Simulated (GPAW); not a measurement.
MgB2:

```
Mg B
1.0
     3.08500    0.00000    0.00000
    -1.54250    2.67169    0.00000
     0.00000    0.00000    3.52300
Mg B
1 2
Direct
  0.00000 0.00000 0.00000
  0.66667 0.33333 0.50000
  0.33333 0.66667 0.50000
```

```yaml
Program: GPAW 26.7.0
Task: relaxation of cell and atoms
Functional: RPBE
Dispersion: D4
Potentials_or_basis: the program's PAW data sets (release 1.2.1) made for this functional
Cutoff: 800 eV
Basis: pw
k_mesh: 7 × 7 × 5
Occupations: fermi-dirac, width 0.05 eV
Spin: no spin polarisation
```

At the start: pressure -6.7 GPa; volume 9.68 Å³/atom.

Q: How do energy, volume and symmetry change on relaxing?

A: Over 16 steps the energy falls by 9.9 meV/atom and the volume is 9.23 Å³/atom (-4.6 %); space group P6/mmm (No. 191, to 0.05 Å).

Step by step:
```csv
step,energy change (eV),largest force (eV/Å),pressure (GPa),volume (Å³)
1,0.0000,0.0000,-6.71,29.04
2,-0.0046,0.0000,-6.16,28.92
3,-0.0122,0.0000,-5.09,28.70
4,-0.0203,0.0000,-3.55,28.39
5,-0.0261,0.0000,-1.66,28.03
6,-0.0279,0.0000,0.40,27.65
7,-0.0280,0.0000,0.39,27.65
8,-0.0281,0.0000,0.35,27.65
9,-0.0282,0.0000,0.31,27.66
10,-0.0284,0.0000,0.25,27.66
11,-0.0286,0.0000,0.18,27.67
12,-0.0288,0.0000,0.11,27.68
13,-0.0291,0.0000,0.02,27.68
14,-0.0293,0.0000,-0.07,27.69
15,-0.0296,0.0000,-0.16,27.70
16,-0.0298,0.0000,-0.25,27.70
```

Final structure:
```
Mg B
1.0
     3.04941    0.00001    0.00000
    -1.52470    2.64087    0.00000
     0.00000    0.00000    3.43974
Mg B
1 2
Direct
  0.00000 0.00000 0.00000
  0.66667 0.33333 0.50000
  0.33333 0.66667 0.50000
```

Caveat: the real-space grid changes only in steps as the cell moves; pairwise dispersion overbinds metals, which lowers pressure and volume.

The RPBE+D4 cell relaxation behind this (3 atoms in its input) took 93 s of wall time on one thread of AMD EPYC 9R45 (Zen 5). The host was shared with other jobs.
